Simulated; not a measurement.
NiSbSe (P2_13): electronic heat capacity and spin susceptibility from the density of states

Level of theory: DFT PBE, scalar-relativistic, plane waves, PAW.

Plane waves to 420 eV, a k mesh through Γ of 6×6×6 on the computed 12-atom cell and Gaussian smearing (0.10 eV); no spin polarisation.

Relaxed cell: P2_13, a = 6.132 Å, b = 6.132 Å, c = 6.132 Å, α = 90.00°, β = 90.00°, γ = 90.00°, 12 atoms in the primitive cell. Whether it is the stable form of this composition wasn't checked.

The density of states at the Fermi level is 6.605 states/eV in the cell of 12 atoms (4 formula units; both spins, tetrahedra on a 9×9×9 mesh).

Problem. What Sommerfeld coefficient and Pauli susceptibility does this give?

Solution. Per formula unit N(E_F) = 1.651 states/eV. γ = (π²/3) k_B² N(E_F) N_A = 2.357 mJ/(mol K²) per state/eV, so γ = 3.9 mJ/(mol K²), a mole of formula units. χ_P = μ_B² N(E_F) N_A = 3.23×10⁻⁵ emu/mol per state/eV gives 5.3×10⁻⁵ emu/mol. This is the bare band result: a measured γ of the same phase is as a rule larger by a factor 1 + λ from phonons and spin fluctuations, the spin part of χ is larger by the Stoner factor, and a measured χ also holds orbital and core terms. N(E_F) at one energy is sensitive to the mesh where the density of states has sharp peaks.

Spin-orbit coupling is left out, which matters for the bands of heavy elements. Spin polarisation was left out, and a magnetic state may lie lower.

A ferromagnetic start lost its moments in a first run, so spin was left out; other magnetic orders weren't tried.

Cost: 1 run of about 7.5 core-minutes, on Arm Neoverse V2 (shared hosts).